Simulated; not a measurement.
# TiTe2 (P-3m1): further runs

Runs on TiTe2. Level: PBEsol. Tasks: band structure, phonons, elastic constants.

Everything below comes from runs of the program. Logs are shortened: lines on timing, memory, paths and dates and some standing lists are left out, and cuts for length are marked.

## (1) The structure

It takes space group P-3m1 (No. 164, trigonal). Conventional cell: a = 3.777 Å, b = 3.777 Å, c = 6.498 Å, α = 90.00°, β = 90.00°, γ = 120.00°. Around Te (site symmetry 3m) lie 3 Ti at 2.77 Å. Around Ti (site symmetry -3m) lie 6 Te at 2.77 Å.

## (2) Band structure, PBEsol, spin-orbit coupling, no magnetisation

input.yaml

```yaml
crystal:
  lattice:
    - [3.777, 0.0, 0.0]
    - [-1.8885, 3.2709779501, 0.0]
    - [0.0, 0.0, 6.498]
  atoms:
    - { symbol: Te, position: [0.3333333333, 0.6666666667, 0.7372] }
    - { symbol: Te, position: [0.6666666667, 0.3333333333, 0.2628] }
    - { symbol: Ti, position: [0.0, 0.0, 0.0] }
hamiltonian:
  xc: pbesol
  pseudopotentials: { kind: paw_fr }
magnetization:
  noncollinear: true
  spin_orbit: true
kpoints:
  mp_grid: { grid: [8, 8, 4] }
  band_path:
    path:
      - [[0.0, 0.0, 0.0], [0.5, 0.0, 0.0], [0.3333333333, 0.3333333333, 0.0], [0.0, 0.0, 0.0], [0.0, 0.0, 0.5], [0.5, 0.0, 0.5], [0.3333333333, 0.3333333333, 0.5], [0.0, 0.0, 0.5]]
      - [[0.5, 0.0, 0.5], [0.5, 0.0, 0.0]]
      - [[0.3333333333, 0.3333333333, 0.0], [0.3333333333, 0.3333333333, 0.5]]
    npoints: 14
scf:
  occupations: { method: fermi_dirac, width: 0.05 }
  n_extra_bands: 7
output:
  forces: true
  stress: true
  eigenvalues: true
  fatbands: true
```

Potentials or basis: built-in PAW.

Launch:

```console
$ dft run input.yaml --threads 2 --pin off --max-ram 5632MiB --backend cpu --events-out ev --progress --plain --runs-dir out
```

The log of the run:

```text
Warning: RAYON_NUM_THREADS=2 ignored (pool sized by the plan → 2); use --threads N
scf.n_extra_bands = 7 over 44 filled bands (N_el = 44.0): the run solves 51 bands
Engine: dft, aarch64-unknown-linux-gnu
Pseudopotentials: kind: paw_fr
Pseudopotential: Te, paw_fr, valence charge 16, recommended cutoff 420 eV (normal), Te.paw#standard-fr
Pseudopotential: Ti, paw_fr, valence charge 12, recommended cutoff 420 eV (normal), Ti.paw#standard-fr
Functional definition: PBEsol
  exchange = pbesol_x
  correlation = pbesol_c
non-collinear run that drives no moment, with spin-orbit: no starting moment large enough to seed its density (crystal.atoms[].spin), no starting occupations that ask for one, no magnetisation constraint and no magnetic field, so the semilocal B_xc is pinned to zero
Crystal: 3 atoms, lattice volume = 80.279 Å³
Basis set: ecut = 420 eV, 1581 PW (Γ), exchange–correlation on 54×54×90 points (8 copies of the dense FFT grid, shifted against one another)
Bands: 51, of which v1, the nominal top of the filled ones, is band 44 counted from 1 (43 counted from 0)
Symmetry: 12 space group operations + 12 with time reversal
Magnetic group: BNS 164.86 (UNI 1316), of the structure as read, at distance tolerance 4.3e-5 Å
k-points: 35 of 256
Projection manifold: j_resolved (fully-relativistic pseudo-atomic orbitals)
Non-local potential: Te, projectors of the file, l = 0: 2, l = 1: 4, l = 2: 4, l = 3: 4
Non-local potential: Ti, projectors of the file, l = 0: 3, l = 1: 4, l = 2: 6, l = 3: 2
PAW form: soft (Blöchl's): semilocal exchange-correlation on the pseudo side does not see the compensation charge
PAW frozen core: Te, regenerated for the run's functional, and the local potential with it (the file was generated under x = pbe(κ = 0.804, μ = 0.2195149727645171), c = pbe(β = 0.06672455060314922))
PAW frozen core: Ti, regenerated for the run's functional, and the local potential with it (the file was generated under x = pbe(κ = 0.804, μ = 0.2195149727645171), c = pbe(β = 0.06672455060314922))
PAW one-centre angular grid: Te, 590 points (default); XC on 64 Gauss nodes
PAW one-centre angular grid: Ti, 590 points (default); XC on 96 Gauss nodes
Initial density: superposition of atomic densities (chi_scale 0.1, normalization cell, long waves kept (reshape's long-wave potential 0.05 eV rms))
Initial wavefunctions: pseudopotential atomic-orbital guess
Functional: x = pbesol(κ = 0.804, μ = 0.12345679012345678), c = pbesol(β = 0.046)
SCF iter   1: F=—  HF=-16287.298781 eV  |F-HF|=—  |Δ(HF+E_count)|=         —  Δρ=1.24e-1  dr2=3.72e1  dr2_m=0.00e0 (ungated)  ethr=3.10e-3  |M|=0.00e0 ∫|m|=0.00e0 μB  |m|>n=0.0e0 m-floor=0.0e0 τ_xc=0.0e0  β_m=0.30  ⟨swp⟩=10.1  Hψ=8687  notcnv=0
preconditioner: auto → Kerker (q_TF=auto, 2.468 Å⁻¹)  [metal: Δε(μ)=0.041 eV  Ē_g=4.986 eV  σ=0.050 eV  W_gap=0.20  n_scr=22 (ndim 8)  ℏωp=16.6 eV  f_vac=0.003  D(μ)=2.72/eV (n_scr^D=22)]
spin=Noncollinear: Kerker preconditioning applied to the charge; magnetization (m_x, m_y, m_z) channels mix plain (no charge-response kernel on spin).
SCF iter   2: F=—  HF=-16285.173756 eV  |F-HF|=—  |Δ(HF+E_count)|=    2.13e0  Δρ=4.64e-2  dr2=2.43e0  dr2_m=0.00e0 (ungated)  ethr=3.10e-3  |M|=0.00e0 ∫|m|=0.00e0 μB  |m|>n=0.0e0 m-floor=0.0e0 τ_xc=0.0e0  β_m=0.28  ⟨swp⟩=4.1  Hψ=4209  notcnv=0  defer=9
SCF iter   3: F=—  HF=-16284.882815 eV  |F-HF|=—  |Δ(HF+E_count)|=   2.91e-1  Δρ=2.71e-2  dr2=1.75e0  dr2_m=0.00e0 (ungated)  ethr=3.10e-3  |M|=0.00e0 ∫|m|=0.00e0 μB  |m|>n=0.0e0 m-floor=0.0e0 τ_xc=0.0e0  β_m=0.64  ⟨swp⟩=2.7  Hψ=2321  notcnv=0  defer=2
SCF iter   4: F=—  HF=-16284.557099 eV  |F-HF|=—  |Δ(HF+E_count)|=   3.26e-1  Δρ=2.00e-2  dr2=1.13e0  dr2_m=0.00e0 (ungated)  ethr=3.10e-3  |M|=0.00e0 ∫|m|=0.00e0 μB  |m|>n=0.0e0 m-floor=0.0e0 τ_xc=0.0e0  β_m=0.70  ⟨swp⟩=2.9  Hψ=2975  notcnv=0  defer=2
SCF iter   5: F=—  HF=-16284.447386 eV  |F-HF|=—  |Δ(HF+E_count)|=   1.10e-1  Δρ=3.63e-3  dr2=3.63e-2  dr2_m=0.00e0 (ungated)  ethr=2.57e-3  |M|=0.00e0 ∫|m|=0.00e0 μB  |m|>n=0.0e0 m-floor=0.0e0 τ_xc=0.0e0  β_m=0.85  ⟨swp⟩=2.3  Hψ=2331  notcnv=0  defer=1
SCF iter   6: F=—  HF=-16284.444020 eV  |F-HF|=—  |Δ(HF+E_count)|=   3.37e-3  Δρ=1.12e-3  dr2=2.12e-3  dr2_m=0.00e0 (ungated)  ethr=8.25e-5  |M|=0.00e0 ∫|m|=0.00e0 μB  |m|>n=0.0e0 m-floor=0.0e0 τ_xc=0.0e0  β_m=0.81  ⟨swp⟩=2.2  Hψ=2584  notcnv=0  defer=2
SCF iter   7: F=—  HF=-16284.443946 eV  |F-HF|=—  |Δ(HF+E_count)|=   7.38e-5  Δρ=7.79e-4  dr2=7.40e-4  dr2_m=0.00e0 (ungated)  ethr=4.82e-6  |M|=0.00e0 ∫|m|=0.00e0 μB  |m|>n=0.0e0 m-floor=0.0e0 τ_xc=0.0e0  β_m=0.90  ⟨swp⟩=3.0  Hψ=3664  notcnv=0  defer=2
SCF iter   8: F=—  HF=-16284.443944 eV  |F-HF|=—  |Δ(HF+E_count)|=   1.56e-6  Δρ=3.03e-4  dr2=1.22e-4  dr2_m=0.00e0 (ungated)  ethr=1.68e-6  |M|=0.00e0 ∫|m|=0.00e0 μB  |m|>n=0.0e0 m-floor=0.0e0 τ_xc=0.0e0  β_m=0.95  ⟨swp⟩=1.9  Hψ=1904  notcnv=0  defer=2
SCF iter   9: F=—  HF=-16284.443946 eV  |F-HF|=—  |Δ(HF+E_count)|=   2.05e-6  Δρ=8.19e-5  dr2=9.43e-6  dr2_m=0.00e0 (ungated)  ethr=2.78e-7  |M|=0.00e0 ∫|m|=0.00e0 μB  |m|>n=0.0e0 m-floor=0.0e0 τ_xc=0.0e0  β_m=0.98  ⟨swp⟩=2.1  Hψ=2202  notcnv=0  defer=2
SCF iter  10: F=—  HF=-16284.443947 eV  |F-HF|=—  |Δ(HF+E_count)|=   1.04e-6  Δρ=2.07e-5  dr2=4.53e-7  dr2_m=0.00e0 (ungated)  ethr=2.14e-8  |M|=0.00e0 ∫|m|=0.00e0 μB  |m|>n=0.0e0 m-floor=0.0e0 τ_xc=0.0e0  β_m=0.96  ⟨swp⟩=2.0  Hψ=2133  notcnv=0  defer=2
SCF iter  11: F=-16284.443947 eV  HF=-16284.443947 eV  |F-HF|=2.82e-10  |Δ(HF+E_count)|=   8.13e-8  Δρ=4.10e-6  dr2=2.17e-8  dr2_m=0.00e0 (ungated)  ethr=2.27e-10  |M|=0.00e0 ∫|m|=0.00e0 μB  |m|>n=0.0e0 m-floor=0.0e0 τ_xc=0.0e0  ⟨swp⟩=7.4  Hψ=7464  notcnv=0
SCF 1 converged in 11 iterations: F = -16284.443947 eV  dr2 = 2.17e-8
NSCF: frozen V_eff on 129 k-points
SCF converged after 11 iterations
Magnetization: |M| = 0.0000 μB,  M = (+0.0000, +0.0000, +0.0000) μB
Absolute magnetization: 0.0000 μB (∫|m|)
  site 0: m = (+0.0000, +0.0000, +0.0000) μB, |m| = 0.0000 μB  (R = 1.14 Å)
  site 1: m = (+0.0000, +0.0000, +0.0000) μB, |m| = 0.0000 μB  (R = 1.14 Å)
  site 2: m = (+0.0000, +0.0000, +0.0000) μB, |m| = 0.0000 μB  (R = 1.14 Å)
Free energy (F): -16284.443947 eV
Harris-Foulkes:  -16284.443947 eV  (|F-HF|=2.82e-10)
Internal energy: -16284.431520 eV  (E = F + TS)
E sigma→0 (E₀):  -16284.437734 eV
Entropy (-TS):   -0.012427 eV (-4.142 meV/atom)
Fermi energy:    10.120424 eV
--- Per-component energies (eV) ---
  E_band       = -671.152591
  E_kinetic    = 633.972509
  E_local      = -3440.431615  (includes V_loc(G=0)·N_el)
  E_nonlocal   = -604.882726
  E_hartree    = 2001.379742
  E_xc         = -344.209142
  E_vxc        = -330.747359  (∫ρ·V_xc dr)
  E_paw        = -10198.215092  (= ΣΔE_a)
  E_vpaw       = -931.822669  (= ΣTr[D̂ρ^β])
  E_aug_tail   = -0.000232  (compensation charges beyond the density's cutoff)
  E_ewald      = -4332.941691
  E_core_change = 0.896727  (= ΣΔE_core)
  E_smearing   = -0.012427  (= −TS)
  E_closure    = 0.000000  (closes the sum)
  Σ components = -16284.443947   (vs F -16284.443947, Δ=0.00e0)
--- Forces (eV/Å), atoms counted from 1 ---
  atom   1  Te     0.00000000    -0.00000000     0.12057823
  atom   2  Te    -0.00000000     0.00000000    -0.12057823
  atom   3  Ti     0.00000000     0.00000000     0.00000000
  max |Σ_I F_I| component: 5.78e-19 eV/Å
--- Stress (GPa, compression-positive) ---
       -2.421645       0.000000      -0.000000
       -0.000000      -2.421645      -0.000000
       -0.000000       0.000000      -1.724307
  P = ⅓ Tr σ = -2.1892 GPa (-21.892 kbar)
--- Band table (eV; the first three rows and the last of 35) ---
  k-point 0: bands = ["-47.0901", "-47.0901", "-27.1328", "-27.1328", "-27.1315", "-27.1315", "-27.1183", "-27.1183", "-27.1167", "-27.1167", "-25.6739", "-25.6739", "-25.6682", "-25.6682", "-25.6591", "-25.6591", "-25.6585", "-25.6585", "-25.6479", "-25.6479", "-25.6463", "-25.6463", "-23.8742", "-23.8742", "-23.2264", "-23.2264", "-23.2112", "-23.2112", "-2.2816", "-2.2816", "-0.7698", "-0.7698", "4.8573", "4.8573", "8.3062", "8.3062", "8.5983", "8.5983", "10.2263", "10.2263", "10.4491", "10.4491", "10.5241", "10.5241", "10.5325", "10.5325", "11.2835", "11.2835", "11.5748", "11.5748", "12.9909"]
  k-point 1: bands = ["-47.0901", "-47.0901", "-27.1331", "-27.1331", "-27.1313", "-27.1313", "-27.1185", "-27.1185", "-27.1164", "-27.1164", "-25.6743", "-25.6743", "-25.6679", "-25.6679", "-25.6608", "-25.6608", "-25.6568", "-25.6568", "-25.6476", "-25.6476", "-25.6463", "-25.6463", "-23.8742", "-23.8742", "-23.2264", "-23.2264", "-23.2113", "-23.2113", "-2.1201", "-2.1201", "-1.0661", "-1.0661", "5.4953", "5.4953", "8.3426", "8.3426", "8.6297", "8.6297", "8.9997", "8.9997", "10.5131", "10.5131", "10.5180", "10.5180", "10.6591", "10.6591", "11.1449", "11.1449", "11.3998", "11.3998", "13.2002"]
  k-point 2: bands = ["-47.0901", "-47.0901", "-27.1333", "-27.1333", "-27.1311", "-27.1311", "-27.1187", "-27.1187", "-27.1162", "-27.1162", "-25.6747", "-25.6747", "-25.6677", "-25.6677", "-25.6616", "-25.6616", "-25.6560", "-25.6560", "-25.6473", "-25.6473", "-25.6465", "-25.6465", "-23.8742", "-23.8742", "-23.2264", "-23.2264", "-23.2113", "-23.2113", "-1.7656", "-1.7656", "-1.5422", "-1.5422", "6.7773", "6.7773", "7.4063", "7.4063", "8.3968", "8.3968", "8.6629", "8.6629", "10.5115", "10.5115", "10.5126", "10.5126", "10.5476", "10.5476", "11.1340", "11.1340", "11.2469", "11.2469", "13.3941"]
  k-point 34: bands = ["-47.0871", "-47.0871", "-27.1299", "-27.1299", "-27.1280", "-27.1280", "-27.1177", "-27.1177", "-27.1162", "-27.1162", "-25.6703", "-25.6703", "-25.6634", "-25.6634", "-25.6617", "-25.6617", "-25.6579", "-25.6579", "-25.6455", "-25.6455", "-25.6435", "-25.6435", "-23.8880", "-23.8880", "-23.2597", "-23.2597", "-23.2060", "-23.2060", "-0.3055", "-0.3055", "-0.2092", "-0.2092", "5.6715", "5.6715", "5.9083", "5.9083", "6.8405", "6.8405", "7.1684", "7.1684", "8.3407", "8.3407", "8.6186", "8.6186", "10.8139", "10.8139", "11.2162", "11.2162", "11.2933", "11.2933", "12.7691"]
```

It took 79 s on 2 threads of Arm Neoverse V2, shared host; peak memory 0.8 GiB.

What came out:

| Item | Value |
| --- | --- |
| Free energy | -16284.4439 eV |
| Pressure | -2.2 GPa |
| Largest force | 0.121 eV/Å |
| Band gap on the k mesh | none (metal or under the smearing width) |

Forces in eV/Å, atoms in the order of the input:
```
Te   0.000  0.000  0.121
Te   0.000  0.000 -0.121
Ti   0.000  0.000  0.000
```

Levels at the corners of the path, in eV from the Fermi level:
```
point  band 41  band 42  band 43  band 44  band 45  band 46  band 47  band 48
    Γ     0.33     0.33     0.40     0.40     0.41     0.41     1.16     1.16
    M    -1.70    -1.70    -1.09    -1.09     0.02     0.02     1.16     1.16
    K    -2.31    -2.31    -2.15    -2.15     0.97     0.97     1.40     1.40
    Γ     0.33     0.33     0.40     0.40     0.41     0.41     1.16     1.16
    A     0.39     0.39     0.39     0.39     0.43     0.43     1.01     1.01
    L    -1.12    -1.12    -0.45    -0.45    -0.28    -0.28     1.16     1.16
    H    -1.71    -1.71    -1.62    -1.62     0.96     0.96     0.97     0.97
    A     0.39     0.39     0.39     0.39     0.43     0.43     1.01     1.01
    L    -1.12    -1.12    -0.45    -0.45    -0.28    -0.28     1.16     1.16
    M    -1.70    -1.70    -1.09    -1.09     0.02     0.02     1.16     1.16
    K    -2.31    -2.31    -2.15    -2.15     0.97     0.97     1.40     1.40
    H    -1.71    -1.71    -1.62    -1.62     0.96     0.96     0.97     0.97
```

Caveat: this functional lacks dispersion, which binds the layers, so the pressure and a relaxed spacing across them are unreliable; the PAW data sets come from PBE, with cores solved anew for the run's functional, which leaves a small shift of forces and pressure.

(Continued in part 2 of 2.)
